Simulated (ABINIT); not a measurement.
# GdB2 (P6/mmm) in ABINIT: single point with LDA+U

Aim: the single point of GdB2 with LDA+U.

Everything below comes from runs of ABINIT 10.8.3 (patched build). Logs are shortened: lines on timing, memory, paths and dates and some standing lists are left out, and cuts for length are marked. The log counts tension as positive stress, the text compression.

## 1. The cell of the first run

It takes space group P6/mmm (No. 191, hexagonal). The conventional cell has a = 3.257 Å, b = 3.257 Å, c = 3.893 Å, α = 90.00°, β = 90.00°, γ = 120.00°. Gd (site symmetry 6/mmm) has 12 B at 2.71 Å as nearest neighbours. B (site symmetry -6m2) is surrounded by 3 B at 1.88 Å.

The cell comes from a database or a generator and needn't be the stable form of this composition.

## 2. Single point, LDA+U, collinear spin, ferromagnetic start (cell squeezed)

The input, run.abi:

```
# Pseudopotentials
pp_dirpath "./"
pseudos "Gd.LDA_PW-JTH.xml, B.LDA_PW-JTH.xml"

# Structure
acell 3.2574025604 3.2574025603 3.8926859084 Angstrom
rprim
     1.0000000000     0.0000000000     0.0000000000
    -0.5000000000     0.8660254038     0.0000000000
     0.0000000000     0.0000000000     1.0000000000
ntypat 2
znucl 64 5
natom 3
typat 1 2 2
xcart
     0.0000000000     0.0000000000     0.0000000000
    -0.0000000002     1.8806622452     1.9463429542
     1.6287012804     0.9403311224     1.9463429542 Angstrom
chkprim 0
chksymtnons 0
tolsym 1.0e-6

# Plane-wave basis
ecut 16.0
pawecutdg 32.0

# k points
kptopt 1
ngkpt 7 7 5
nshiftk 1
shiftk 0.0 0.0 0.0

# Exchange and correlation
ixc 7

# Bands and occupations
nband 21
occopt 3
tsmear 0.05 eV

# Spin
nsppol 2
spinat
     0.0000000000     0.0000000000     7.0000000000
     0.0000000000     0.0000000000     0.0000000000
     0.0000000000     0.0000000000     0.0000000000

# DFT+U
usepawu 4
lpawu 3 -1
upawu 4.0 0.0 eV
jpawu 0.7 0.0 eV

# SCF cycle
nstep 100
tolvrs 1.0e-9

# Output
iomode 3
prtwf 0
prtden 0
prteig 0
prtebands 0
enunit 2
```

Potentials or basis: JTH PAW LDA v2.0.

Started as:

```sh
abinit run.abi > log 2>&1
```

run.abo:

```text
.Version 10.8.3 of ABINIT
 Symmetries : space group P6/m m m (#191); Bravais hP (primitive hexag.)
================================================================================
 Values of the parameters that define the memory need of the present run
     intxc =       0    ionmov =       0      iscf =      17    lmnmax =      32
     lnmax =       8     mgfft =      30  mpssoang =       4    mqgrid =    3001
     natom =       3  nloc_mem =       2    nspden =       2   nspinor =       1
    nsppol =       2      nsym =      24    n1xccc =       1    ntypat =       2
    occopt =       3   xclevel =       1
       mpw =         759          nfft =       17280          nkpt =          24
 PAW method is used; the additional fine FFT grid is defined by:
   mgfftf=        40    nfftf =     40960
================================================================================
================================================================================

--------------------------------------------------------------------------------
------------- Echo of variables that govern the present computation ------------
--------------------------------------------------------------------------------
 -outvars: echo values of preprocessed input variables --------
            acell      6.1555987210E+00  6.1555987208E+00  7.3561102611E+00 Bohr
              amu      1.57250000E+02  1.08110000E+01
          chkprim           0
      chksymtnons           0
             ecut      1.60000000E+01 Hartree
           enunit           2
              ixc           7
            jpawu      2.57245255E-02  0.00000000E+00 Hartree
         kptrlatt        7    0    0      0    7    0      0    0    5
          kptrlen      3.67805513E+01
            lpawu           3      -1
            natom           3
            nband          21
            ngfft          24      24      30
          ngfftdg          32      32      40
             nkpt          24
           nspden           2
           nsppol           2
            nstep         100
             nsym          24
           ntypat           2
           occopt           3
        pawecutdg      3.20000000E+01 Hartree
           prtden           0
        prtebands           0
           prteig           0
            prtwf           0
            rprim      1.0000000000E+00  0.0000000000E+00  0.0000000000E+00
                      -5.0000000000E-01  8.6602540380E-01  0.0000000000E+00
                       0.0000000000E+00  0.0000000000E+00  1.0000000000E+00
          spgroup         191
           spinat      0.0000000000E+00  0.0000000000E+00  7.0000000000E+00
                       0.0000000000E+00  0.0000000000E+00  0.0000000000E+00
                       0.0000000000E+00  0.0000000000E+00  0.0000000000E+00
           tolsym      1.00000000E-06
           tolvrs      1.00000000E-09
           tsmear      1.83746611E-03 Hartree
            typat      1  2  2
            upawu      1.46997289E-01  0.00000000E+00 Hartree
          usepawu           4
           useylm           1
           xangst      0.0000000000E+00  0.0000000000E+00  0.0000000000E+00
                       3.3333391044E-11  1.8806622451E+00  1.9463429542E+00
                       1.6287012802E+00  9.4033112254E-01  1.9463429542E+00
            xcart      0.0000000000E+00  0.0000000000E+00  0.0000000000E+00
                       6.2990979921E-11  3.5539365785E+00  3.6780551305E+00
                       3.0777993605E+00  1.7769682893E+00  3.6780551305E+00
             xred      0.0000000000E+00  0.0000000000E+00  0.0000000000E+00
                       3.3333333333E-01  6.6666666667E-01  5.0000000000E-01
                       6.6666666667E-01  3.3333333333E-01  5.0000000000E-01
            znucl       64.00000    5.00000

================================================================================

 chkinp: Checking input parameters for consistency.

================================================================================
== DATASET  1 ==================================================================

--- !DatasetInfo
iteration_state: {dtset: 1, }
dimensions: {natom: 3, nkpt: 24, mband: 21, nsppol: 2, nspinor: 1, nspden: 2, mpw: 759, }
cutoff_energies: {ecut:  16.0, pawecutdg:  32.0, }
electrons: {nelect:   2.40000000E+01, charge:   0.00000000E+00, occopt:   3.00000000E+00, tsmear:   1.83746611E-03, }
meta: {optdriver: 0, ionmov: 0, optcell: 0, iscf: 17, paral_kgb: 0, }
...

 Exchange-correlation functional for the present dataset will be:
  LDA: Perdew-Wang 92 LSD fit to Ceperley-Alder data - ixc=7
[... 192 lines left out ...]

 Mean square residual over all n,k,spin=   70.137E-10; max=  45.212E-07
 reduced coordinates (array xred) for    3 atoms
       0.000000000000      0.000000000000      0.000000000000
       0.333333333333      0.666666666667      0.500000000000
       0.666666666667      0.333333333333      0.500000000000
 rms dE/dt=  1.2329E-28; max dE/dt=  2.6926E-28; dE/dt below (all hartree)
    1       0.000000000000      0.000000000000      0.000000000000
    2       0.000000000000     -0.000000000000      0.000000000000
    3      -0.000000000000     -0.000000000000      0.000000000000

 cartesian coordinates (angstrom) at end:
    1      0.00000000000000     0.00000000000000     0.00000000000000
    2      0.00000000003333     1.88066224508197     1.94634295420000
    3      1.62870128021667     0.94033112254099     1.94634295420000

 cartesian forces (hartree/bohr) at end:
    1      0.00000000000000    -0.00000000000000    -0.00000000000000
    2     -0.00000000000000    -0.00000000000000    -0.00000000000000
    3      0.00000000000000     0.00000000000000    -0.00000000000000
 frms,max,avg= 2.1089674E-29 3.9987160E-29   0.000E+00  0.000E+00  0.000E+00 h/b

 cartesian forces (eV/Angstrom) at end:
    1      0.00000000000000    -0.00000000000000    -0.00000000000000
    2     -0.00000000000000    -0.00000000000000    -0.00000000000000
    3      0.00000000000000     0.00000000000000    -0.00000000000000
 frms,max,avg= 1.0844746E-27 2.0562225E-27   0.000E+00  0.000E+00  0.000E+00 e/A
 length scales=  6.155598720987  6.155598720798  7.356110261057 bohr
              =  3.257402560400  3.257402560300  3.892685908400 angstroms
 Fermi (or HOMO) energy (hartree) =   0.17905   Average Vxc (hartree)=  -0.43964
 Magnetization (Bohr magneton)=  4.30334486E-02
 Total spin up =  1.19784833E+01   Total spin down =  1.20215167E+01
 Eigenvalues (hartree) for nkpt=  24  k points, SPIN UP:
 kpt#   1, nband= 21, wtk=  0.00408, kpt=  0.0000  0.0000  0.0000 (reduced coord)
  -1.35781   -0.55181   -0.51780   -0.51780   -0.20917    0.10659    0.10659    0.13091
   0.14334    0.15684    0.15794    0.15794    0.17785    0.17785    0.24228    0.25265
   0.39259    0.39259    0.42517    0.42585    0.42626
      occupation numbers for kpt#   1
   1.00000    1.00000    1.00000    1.00000    1.00000    1.00000    1.00000    1.00000
   1.00000    0.99999    0.99999    0.99999    0.65807    0.65807    0.00000    0.00000
   0.00000    0.00000    0.00000    0.00000    0.00000
 prteigrs : prtvol=0 or 1, do not print more k-points.

 Eigenvalues (hartree) for nkpt=  24  k points, SPIN DOWN:
 kpt#   1, nband= 21, wtk=  0.00408, kpt=  0.0000  0.0000  0.0000 (reduced coord)
  -1.35781   -0.55181   -0.51780   -0.51780   -0.20917    0.10810    0.10810    0.14054
   0.14443    0.15684    0.15794    0.15794    0.16194    0.21731    0.21731    0.26389
   0.39259    0.39259    0.41422    0.42585    0.42606
      occupation numbers for kpt#   1
   1.00000    1.00000    1.00000    1.00000    1.00000    1.00000    1.00000    1.00000
   1.00000    0.99999    0.99999    0.99999    0.99991    0.00000    0.00000    0.00000
   0.00000    0.00000    0.00000    0.00000    0.00000
 prteigrs : prtvol=0 or 1, do not print more k-points.

 Fermi (or HOMO) energy (eV) =   4.87228   Average Vxc (eV)= -11.96308
 Eigenvalues (   eV  ) for nkpt=  24  k points, SPIN UP:
 kpt#   1, nband= 21, wtk=  0.00408, kpt=  0.0000  0.0000  0.0000 (reduced coord)
 -36.94802  -15.01549  -14.09005  -14.09005   -5.69190    2.90058    2.90058    3.56231
   3.90055    4.26794    4.29788    4.29788    4.83954    4.83954    6.59288    6.87494
  10.68295   10.68295   11.56938   11.58792   11.59904
 prteigrs : prtvol=0 or 1, do not print more k-points.

 Eigenvalues (   eV  ) for nkpt=  24  k points, SPIN DOWN:
 kpt#   1, nband= 21, wtk=  0.00408, kpt=  0.0000  0.0000  0.0000 (reduced coord)
 -36.94802  -15.01543  -14.09005  -14.09005   -5.69190    2.94150    2.94150    3.82429
   3.93017    4.26794    4.29788    4.29788    4.40662    5.91340    5.91340    7.18093
  10.68295   10.68295   11.27143   11.58793   11.59358
 prteigrs : prtvol=0 or 1, do not print more k-points.

--- !EnergyTerms
iteration_state     : {dtset: 1, }
comment             : Components of total free energy in Hartree
kinetic             :  1.52991619683081E+01
hartree             :  2.50114159026698E+01
xc                  : -8.08104711533282E+00
Ewald energy        : -9.09901200857590E+01
psp_core            :  8.96958882870128E+00
local_psp           : -5.49542274504238E+01
PAW spherical_terms : -1.35835489603115E+01
internal            : -1.18328776912148E+02
'-kT*entropy'       : -1.40927955665026E-03
total_energy        : -1.18330186191705E+02
total_energy_eV     : -3.21992840102133E+03
...

--- !EnergyTermsDC
iteration_state     : {dtset: 1, }
comment             : '"Double-counting" decomposition of free energy'
band_energy         : -4.74488497654572E+00
Ewald energy        : -9.09901200857590E+01
psp_core            :  8.96958882870128E+00
xc_dc               : -2.26493745450355E+01
PAW spherical_terms : -8.91398579049573E+00
internal            : -1.18328776569135E+02
'-kT*entropy'       : -1.40927955665026E-03
total_energy_dc     : -1.18330185848691E+02
total_energy_dc_eV  : -3.21992839168746E+03
...

--- !EnergyTermsWithPAWCore
iteration_state     : {dtset: 1, }
comment             : 'Components of total free energy, including PAW core contributions'
Total energy        : -1.13130688690277E+04
Total energy DC     : -1.13130688686847E+04
Total energy (eV)   : -3.07844286622496E+05
Total energy DC (eV): -3.07844286613162E+05
...

 Cartesian components of stress tensor (hartree/bohr^3)
  sigma(1 1)=  2.38215336E-04  sigma(3 2)=  0.00000000E+00
  sigma(2 2)=  2.38215337E-04  sigma(3 1)=  0.00000000E+00
  sigma(3 3)=  1.24645265E-05  sigma(2 1)= -6.62825215E-13

-Cartesian components of stress tensor (GPa)         [Pressure= -4.7946E+00 GPa]
- sigma(1 1)=  7.00853715E+00  sigma(3 2)=  0.00000000E+00
- sigma(2 2)=  7.00853718E+00  sigma(3 1)=  0.00000000E+00
- sigma(3 3)=  3.66719029E-01  sigma(2 1)= -1.95009911E-08

== END DATASET(S) ==============================================================
================================================================================

 -outvars: echo values of variables after computation  --------
            acell      6.1555987210E+00  6.1555987208E+00  7.3561102611E+00 Bohr
           etotal     -1.1833018585E+02
            fcart      1.3669696002E-29 -8.9444963554E-30 -0.0000000000E+00
                      -3.0073331203E-29 -3.1042663820E-29 -0.0000000000E+00
                       1.6403635202E-29  3.9987160176E-29 -0.0000000000E+00
            rprim      1.0000000000E+00  0.0000000000E+00  0.0000000000E+00
                      -5.0000000000E-01  8.6602540380E-01  0.0000000000E+00
                       0.0000000000E+00  0.0000000000E+00  1.0000000000E+00
           strten      2.3821533601E-04  2.3821533696E-04  1.2464526460E-05
                       0.0000000000E+00  0.0000000000E+00 -6.6282521480E-13
           xangst      0.0000000000E+00  0.0000000000E+00  0.0000000000E+00
                       3.3333391044E-11  1.8806622451E+00  1.9463429542E+00
                       1.6287012802E+00  9.4033112254E-01  1.9463429542E+00
             xred      0.0000000000E+00  0.0000000000E+00  0.0000000000E+00
                       3.3333333333E-01  6.6666666667E-01  5.0000000000E-01
                       6.6666666667E-01  3.3333333333E-01  5.0000000000E-01
 Calculation completed.
```

Run time: 1.8 min. Hardware: 1 thread of Arm Neoverse V1, shared host; peak memory 0.11 GiB.

What came out:

```
Free energy                                           : -3219.9284 eV
Pressure                                              : -4.8 GPa
Band gap on the k mesh                                : none (metal or under the smearing width)
Net moment                                            : -0.04 μB per cell
Site moments                                          : Gd +0.04; B -0.02 μB
Valence electrons inside the program's atomic spheres : Gd 15.76; B 1.72
```

Eigenvalues of the final occupation matrices:
```
  site  spin  trace                         eigenvalues
atom 1     1   3.61  0.01 0.01 0.33 0.33 0.98 0.98 0.98
atom 1     2   3.56  0.01 0.03 0.03 0.55 0.98 0.98 0.98
```

Caveat: the starting moments collapsed, and a magnetic state may lie lower; spin-orbit coupling is left out, which moves the levels of the heavy elements.
